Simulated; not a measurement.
# HfO2 (Pnma): relaxation of cell and atoms with revPBE+D4

Aim: the relaxation of cell and atoms of HfO2 with revPBE+D4.

Program: an electronic-structure code. These are calculated values, not measurements. Logs are shortened: lines on timing, memory, paths and dates and some standing lists are left out, and cuts for length are marked.

### 1 Starting point

Symmetry: Pnma, No. 62, orthorhombic system. The conventional cell has a = 5.556 Å, b = 3.334 Å, c = 6.505 Å, α = 90.00°, β = 90.00°, γ = 90.00°. Hf (site symmetry m) is surrounded by 7 O at 2.14 to 2.27 Å. O (site symmetry m) has 4 Hf at 2.14 to 2.17 Å as nearest neighbours. Around O (site symmetry m) lie 3 Hf at 2.16 to 2.27 Å.

Measurements of this composition are mostly on another form, of space group No. 14.

### 2 Relaxation of cell and atoms, revPBE+D4

The input, input.yaml:

```yaml
crystal:
  lattice:
    - [5.556395, 0.0, 0.0]
    - [0.0, 3.333597, 0.0]
    - [0.0, 0.0, 6.504995]
  atoms:
    - { symbol: Hf, position: [0.748682, 0.75, 0.607871] }
    - { symbol: Hf, position: [0.251318, 0.25, 0.392129] }
    - { symbol: Hf, position: [0.248682, 0.75, 0.892129] }
    - { symbol: Hf, position: [0.751318, 0.25, 0.107871] }
    - { symbol: O, position: [0.639499, 0.25, 0.4234] }
    - { symbol: O, position: [0.360501, 0.75, 0.5766] }
    - { symbol: O, position: [0.139499, 0.25, 0.0766] }
    - { symbol: O, position: [0.860501, 0.75, 0.9234] }
    - { symbol: O, position: [0.520794, 0.25, 0.841453] }
    - { symbol: O, position: [0.479206, 0.75, 0.158547] }
    - { symbol: O, position: [0.020794, 0.25, 0.658547] }
    - { symbol: O, position: [0.979206, 0.75, 0.341453] }
hamiltonian:
  xc: revpbe
  pseudopotentials: { kind: paw }
  dispersion: d4
kpoints:
  mp_grid: { grid: [5, 8, 4] }
scf:
  occupations: { method: fermi_dirac, width: 0.05 }
output:
  forces: true
  stress: true
  eigenvalues: true
relax:
  f_tol: 0.01
  max_steps: 40
  cell: { stress_tol: 0.05 }
```

Potentials or basis: built-in PAW.

The run is started by

```sh
$ dft run input.yaml --threads 4 --pin off --max-ram 11264MiB --backend cpu --events-out ev --progress --plain --runs-dir out
```

The log of the run:

```text
Warning: RAYON_NUM_THREADS=4 ignored (pool sized by the plan → 4); use --threads N
Engine: dft, aarch64-unknown-linux-gnu
Pseudopotentials: kind: paw
Pseudopotential: Hf, paw, valence charge 26, recommended cutoff 420 eV (normal), Hf.paw
Pseudopotential: O, paw, valence charge 6, recommended cutoff 420 eV (normal), O.paw
Functional definition: revPBE
  parameter kappa = 1.245
  parameter beta = 0.06672455060314922
  exchange = pbe_x(kappa = kappa, mu = beta*pi^2/3)
  correlation = pbe_c(beta = beta)
Crystal: 12 atoms, lattice volume = 120.491 Å³
Basis set: ecut = 420 eV, 2361 PW (Γ), exchange–correlation on 80×48×90 points (8 copies of the dense FFT grid, shifted against one another)
Bands: 92, of which v1, the nominal top of the filled ones, is band 76 counted from 1 (75 counted from 0)
Symmetry: 8 space group operations
Space group: Pnma (ITA 62), of the structure as read, at distance tolerance 4.9e-5 Å
k-points: 45 of 160
Non-local potential: Hf, projectors of the file, l = 0: 3, l = 1: 2, l = 2: 2, l = 3: 3
Non-local potential: O, projectors of the file, l = 0: 2, l = 1: 2, l = 2: 1
PAW form: soft (Blöchl's): semilocal exchange-correlation on the pseudo side does not see the compensation charge
PAW frozen core: Hf, regenerated for the run's functional, and the local potential with it (the file was generated under x = pbe(κ = 0.804, μ = 0.2195149727645171), c = pbe(β = 0.06672455060314922))
PAW frozen core: O, regenerated for the run's functional, and the local potential with it (the file was generated under x = pbe(κ = 0.804, μ = 0.2195149727645171), c = pbe(β = 0.06672455060314922))
PAW one-centre angular grid: Hf, 590 points (default); XC on 64 Gauss nodes
PAW one-centre angular grid: O, 110 points (default); XC on 64 Gauss nodes
Initial density: superposition of atomic densities (neutral atoms: chi_scale 0, normalization atom), corrected by the library's trained network
Initial wavefunctions: pseudopotential atomic-orbital guess
Functional: x = revpbe(κ = 1.245, μ = 0.2195149727645171), c = pbe(β = 0.06672455060314922)
SCF iter   1: F=—  HF=-67494.691742 eV  |F-HF|=—  |Δ(HF+E_count)|=         —  Δρ=4.68e-3  dr2=2.26e-2  ethr=1.77e-3  ⟨swp⟩=5.2  Hψ=12765  notcnv=0  defer=126
preconditioner: auto → Resta (q_TF=auto, 2.836 Å⁻¹)  ε∞=5.9  [insulator: Δε(μ)=3.489 eV  Ē_g=18.419 eV  σ=0.050 eV  W_gap=1.00  n_scr=42 (ndim 8)  ℏωp=40.6 eV  f_vac=0.000  D(μ)=0.00/eV (n_scr^D=0)  ε∞_Penn≈5.9]
SCF iter   2: F=—  HF=-67494.690764 eV  |F-HF|=—  |Δ(HF+E_count)|=   9.78e-4  Δρ=2.47e-3  dr2=4.19e-3  ethr=1.49e-5  ⟨swp⟩=2.0  Hψ=7368  notcnv=0  defer=164
SCF iter   3: F=—  HF=-67494.691603 eV  |F-HF|=—  |Δ(HF+E_count)|=   8.39e-4  Δρ=9.79e-4  dr2=1.11e-3  ethr=2.75e-6  ⟨swp⟩=2.0  Hψ=4800  notcnv=0  defer=164
SCF iter   4: F=—  HF=-67494.691650 eV  |F-HF|=—  |Δ(HF+E_count)|=   4.72e-5  Δρ=2.48e-4  dr2=5.42e-5  ethr=7.28e-7  ⟨swp⟩=2.1  Hψ=6574  notcnv=0  defer=164
SCF iter   5: F=—  HF=-67494.691503 eV  |F-HF|=—  |Δ(HF+E_count)|=   1.47e-4  Δρ=1.22e-4  dr2=1.48e-5  ethr=3.57e-8  ⟨swp⟩=2.0  Hψ=7136  notcnv=0  defer=164
SCF iter   6: F=—  HF=-67494.691506 eV  |F-HF|=—  |Δ(HF+E_count)|=   2.71e-6  Δρ=4.41e-5  dr2=2.22e-6  ethr=9.71e-9  ⟨swp⟩=2.0  Hψ=7140  notcnv=0  defer=164
SCF iter   7: F=—  HF=-67494.691505 eV  |F-HF|=—  |Δ(HF+E_count)|=   1.46e-7  Δρ=1.71e-5  dr2=2.75e-7  ethr=1.46e-9  ⟨swp⟩=2.0  Hψ=7140  notcnv=0  defer=164
SCF iter   8: F=-67494.691505 eV  HF=-67494.691505 eV  |F-HF|=2.97e-8  |Δ(HF+E_count)|=   1.05e-7  Δρ=6.09e-6  dr2=3.22e-8  ethr=6.58e-11  ⟨swp⟩=10.1  Hψ=19768  notcnv=0
[... 66 lines left out ...]
E sigma→0 (E₀):  -67494.692400 eV
Fermi energy:    19.370321 eV
--- Per-component energies (eV) ---
  E_band       = 484.582567
  E_kinetic    = 3095.291662
  E_local      = -21209.470320  (includes V_loc(G=0)·N_el)
  E_nonlocal   = -4598.837188
  E_hartree    = 9797.815250
  E_xc         = -1796.725903
  E_vxc        = -1823.641845  (∫ρ·V_xc dr)
  E_paw        = -29013.704453  (= ΣΔE_a)
  E_vpaw       = 5425.590524  (= ΣTr[D̂ρ^β])
  E_aug_tail   = 0.019740  (compensation charges beyond the density's cutoff)
  E_ewald      = -23763.565600
  E_disp       = -4.863126  (pairwise vdW)
  E_core_change = -0.652462  (= ΣΔE_core)
  E_smearing   = -0.000000  (= −TS)
  E_closure    = 0.000000  (closes the sum)
  Σ components = -67494.692400   (vs F -67494.692400, Δ=0.00e0)
--- Forces (eV/Å), atoms counted from 1 ---
  atom   1  Hf     0.00066520     0.00000000     0.00075229
  atom   2  Hf    -0.00066520     0.00000000    -0.00075229
  atom   3  Hf     0.00066520     0.00000000    -0.00075229
  atom   4  Hf    -0.00066520     0.00000000     0.00075229
  atom   5  O      0.00050072     0.00000000    -0.00050345
  atom   6  O     -0.00050072     0.00000000     0.00050345
  atom   7  O      0.00050072     0.00000000     0.00050345
  atom   8  O     -0.00050072     0.00000000    -0.00050345
  atom   9  O      0.00040268     0.00000000     0.00042973
  atom  10  O     -0.00040268     0.00000000    -0.00042973
  atom  11  O      0.00040268     0.00000000    -0.00042973
  atom  12  O     -0.00040268     0.00000000     0.00042973
  max |Σ_I F_I| component: 0.00e0 eV/Å
--- Stress (GPa, compression-positive) ---
       -0.021575       0.000000       0.000000
        0.000000      -0.030084       0.000000
        0.000000       0.000000      -0.026231
  P = ⅓ Tr σ = -0.0260 GPa (-0.260 kbar)
--- Band table (eV; the first three rows and the last of 45) ---
  k-point 0: bands = ["-43.1728", "-43.1540", "-43.1539", "-43.1496", "-12.2509", "-12.1037", "-12.0431", "-11.9324", "-11.8617", "-11.8017", "-11.7817", "-11.7092", "-11.7023", "-11.6891", "-11.6799", "-11.6616", "-1.2887", "0.3506", "0.3564", "0.8765", "1.1899", "1.2157", "1.2695", "1.4599", "6.9318", "6.9494", "6.9536", "6.9574", "6.9610", "6.9611", "6.9631", "6.9679", "6.9687", "6.9690", "6.9705", "6.9767", "6.9778", "6.9782", "6.9828", "6.9865", "6.9866", "6.9903", "6.9998", "7.0021", "7.0051", "7.0106", "7.0114", "7.0134", "7.0181", "7.0282", "7.0418", "7.0447", "12.4104", "12.4824", "12.9318", "13.0876", "13.2097", "13.6400", "13.6542", "13.6921", "14.0283", "14.2088", "14.2557", "14.4461", "15.0060", "15.1699", "15.1912", "15.6474", "15.7619", "16.0381", "16.3505", "16.7565", "16.7834", "17.2680", "17.5381", "17.5867", "21.0829", "22.0108", "22.0918", "22.6330", "23.2558", "23.4485", "23.5229", "24.2028", "24.3138", "24.3867", "24.5247", "24.7246", "24.7574", "25.2295", "25.2711", "25.4956"]
  k-point 1: bands = ["-43.1709", "-43.1595", "-43.1506", "-43.1494", "-12.2176", "-12.0598", "-12.0195", "-11.9993", "-11.8493", "-11.7883", "-11.7727", "-11.7572", "-11.7230", "-11.6862", "-11.6782", "-11.6755", "-1.0980", "0.0058", "0.4432", "0.8411", "1.2533", "1.2682", "1.2763", "1.4407", "6.9334", "6.9476", "6.9560", "6.9579", "6.9619", "6.9644", "6.9664", "6.9689", "6.9727", "6.9728", "6.9729", "6.9768", "6.9773", "6.9776", "6.9824", "6.9841", "6.9919", "6.9928", "6.9929", "6.9969", "7.0050", "7.0062", "7.0099", "7.0100", "7.0139", "7.0231", "7.0484", "7.0547", "12.2492", "12.3547", "12.8016", "12.8732", "13.3437", "13.4674", "13.8374", "13.9980", "14.0878", "14.2227", "14.5924", "14.7577", "14.8042", "15.1307", "15.2788", "15.4591", "15.7382", "16.1614", "16.4604", "16.6092", "16.9881", "17.1531", "17.2609", "17.4112", "21.4018", "22.0723", "22.1588", "22.7393", "23.0661", "23.2069", "23.3293", "23.6029", "24.4997", "24.5262", "24.6590", "24.9554", "24.9572", "25.0694", "25.4247", "25.7094"]
  k-point 2: bands = ["-43.1658", "-43.1658", "-43.1494", "-43.1494", "-12.1312", "-12.1312", "-11.9550", "-11.9550", "-11.8836", "-11.8836", "-11.7495", "-11.7495", "-11.7180", "-11.7180", "-11.6806", "-11.6806", "-0.6001", "-0.6001", "0.6541", "0.6541", "1.2818", "1.2818", "1.3798", "1.3798", "6.9391", "6.9391", "6.9593", "6.9593", "6.9667", "6.9667", "6.9720", "6.9720", "6.9726", "6.9726", "6.9754", "6.9754", "6.9763", "6.9763", "6.9855", "6.9855", "6.9890", "6.9890", "6.9970", "6.9970", "7.0060", "7.0060", "7.0090", "7.0090", "7.0097", "7.0097", "7.0575", "7.0575", "12.1762", "12.1762", "12.6962", "12.6962", "13.6965", "13.6965", "13.7679", "13.7679", "14.2211", "14.2211", "14.7160", "14.7160", "14.9895", "14.9895", "15.6775", "15.6775", "15.9984", "15.9984", "16.3002", "16.3002", "17.0348", "17.0348", "17.2027", "17.2027", "21.9326", "21.9326", "22.6694", "22.6694", "22.9233", "22.9233", "23.0290", "23.0290", "24.5660", "24.5660", "24.6936", "24.6936", "25.5008", "25.5008", "25.8045", "25.8045"]
  k-point 44: bands = ["-43.1476", "-43.1476", "-43.1441", "-43.1441", "-12.2225", "-12.2225", "-12.1790", "-12.1790", "-11.8623", "-11.8623", "-11.8606", "-11.8606", "-11.7706", "-11.7706", "-11.7420", "-11.7420", "0.4219", "0.4219", "0.5013", "0.5013", "1.1087", "1.1087", "1.1132", "1.1132", "6.9502", "6.9502", "6.9508", "6.9508", "6.9713", "6.9713", "6.9723", "6.9723", "6.9753", "6.9753", "6.9812", "6.9812", "6.9856", "6.9856", "6.9891", "6.9891", "6.9939", "6.9939", "6.9965", "6.9965", "7.0059", "7.0059", "7.0131", "7.0131", "7.0200", "7.0200", "7.0220", "7.0220", "12.1391", "12.1391", "12.3130", "12.3130", "13.0867", "13.0867", "13.1651", "13.1651", "14.1907", "14.1907", "14.6908", "14.6908", "15.9460", "15.9460", "15.9888", "15.9888", "16.2866", "16.2866", "16.3796", "16.3796", "16.8207", "16.8207", "16.8893", "16.8893", "23.2382", "23.2382", "23.7039", "23.7039", "23.8660", "23.8660", "24.0369", "24.0369", "24.8826", "24.8826", "25.2187", "25.2187", "25.5320", "25.5320", "25.5330", "25.5330"]
--- Relaxed structure (5 steps of the walk, 4 accepted, 1 SCFs on fresh bases) ---
  F+E_penalty+E_count = -67494.69240023 eV   max|allowed force component| = 7.523e-4 eV/Å   (the final SCF, on the basis selected at the relaxed cell)
  cell:  # Å, volume = 120.1630 Å³
    - [5.552851038984097, 0.0, 0.0]
    - [0.0, 3.3309206203358457, 0.0]
    - [0.0, 0.0, 6.496666377797689]
  atoms:
    - { symbol: Hf, position: [0.7485206492260726, 0.7499999999999999, 0.6083398349157793] }
    - { symbol: Hf, position: [0.25147935077392725, 0.25, 0.39166016508422075] }
    - { symbol: Hf, position: [0.2485206492260727, 0.7499999999999999, 0.8916601650842207] }
    - { symbol: Hf, position: [0.7514793507739272, 0.25, 0.10833983491577921] }
    - { symbol: O, position: [0.6398444968068363, 0.25, 0.423675475269442] }
    - { symbol: O, position: [0.36015550319316375, 0.7499999999999999, 0.5763245247305581] }
    - { symbol: O, position: [0.13984449680683628, 0.25, 0.07632452473055795] }
    - { symbol: O, position: [0.8601555031931637, 0.7499999999999999, 0.923675475269442] }
    - { symbol: O, position: [0.521312510095331, 0.25, 0.8407578492603537] }
    - { symbol: O, position: [0.478687489904669, 0.7499999999999999, 0.15924215073964654] }
    - { symbol: O, position: [0.021312510095331052, 0.25, 0.6592421507396465] }
    - { symbol: O, position: [0.978687489904669, 0.7499999999999999, 0.3407578492603534] }
```

It took 64 s on 4 threads of Arm Neoverse V2, shared host; peak memory 0.79 GiB.

Results:

```
Free energy                            : -67494.6924 eV
Relaxed volume                         : 10.01 Å³/atom
Relaxed cell                           : a = 5.553 Å, b = 3.331 Å, c = 6.497 Å, α = 90.00°, β = 90.00°, γ = 90.00°
Space group after relaxing (to 0.05 Å) : Pnma (No. 62)
Energy gained by relaxing              : 0.1 meV/atom
Ionic steps                            : 5
Pressure after relaxing                : 0.0 GPa
Band gap on the k mesh                 : 3.50 eV, direct
```

Step by step:
| step | energy change (eV) | largest force (eV/Å) | volume (Å³) |
| --- | --- | --- | --- |
| 1 | 0.0000 | 0.0356 | 120.49 |
| 2 | -0.0022 | 0.0179 | 120.23 |
| 3 | -0.0025 | 0.0070 | 120.19 |
| 4 | -0.0027 | 0.0010 | 120.16 |
| 5 | -0.0009 | 0.0010 | 120.16 |

Final structure:
```
Hf O
1.0
     5.55285    0.00000    0.00000
     0.00000    3.33092    0.00000
     0.00000    0.00000    6.49667
Hf O
4 8
Direct
  0.74852 0.75000 0.60834
  0.25148 0.25000 0.39166
  0.24852 0.75000 0.89166
  0.75148 0.25000 0.10834
  0.63984 0.25000 0.42368
  0.36016 0.75000 0.57632
  0.13984 0.25000 0.07632
  0.86016 0.75000 0.92368
  0.52131 0.25000 0.84076
  0.47869 0.75000 0.15924
  0.02131 0.25000 0.65924
  0.97869 0.75000 0.34076
```

Levels at points of the mesh, in eV from the valence-band top:
```
             k point  band 73  band 74  band 75  band 76  band 77  band 78  band 79  band 80
  (0.00, 0.00, 0.00)    -0.80    -0.32    -0.05     0.00     3.50     4.42     4.51     5.05
 (0.00, 0.00, -0.50)    -0.55    -0.55    -0.38    -0.38     4.35     4.35     5.08     5.08
 (0.00, -0.50, 0.00)    -0.79    -0.79    -0.68    -0.68     5.22     5.22     6.03     6.03
(0.00, -0.50, -0.50)    -0.90    -0.90    -0.77    -0.77     5.18     5.18     6.26     6.26
```

Caveat: odd divisions of the mesh miss points on the zone boundary, where band edges often lie, so the gap on the mesh can be too wide; the plane-wave basis is chosen anew once the cell has moved, so the energies of steps on either side of that aren't comparable; the pressure holds a Pulay correction of +0.9 GPa for the finite cutoff; spin-orbit coupling is left out, which moves the levels of the heavy elements; the PAW data sets come from PBE, with cores solved anew for the run's functional, which leaves a small shift of forces and pressure. A k mesh can miss the band edges.
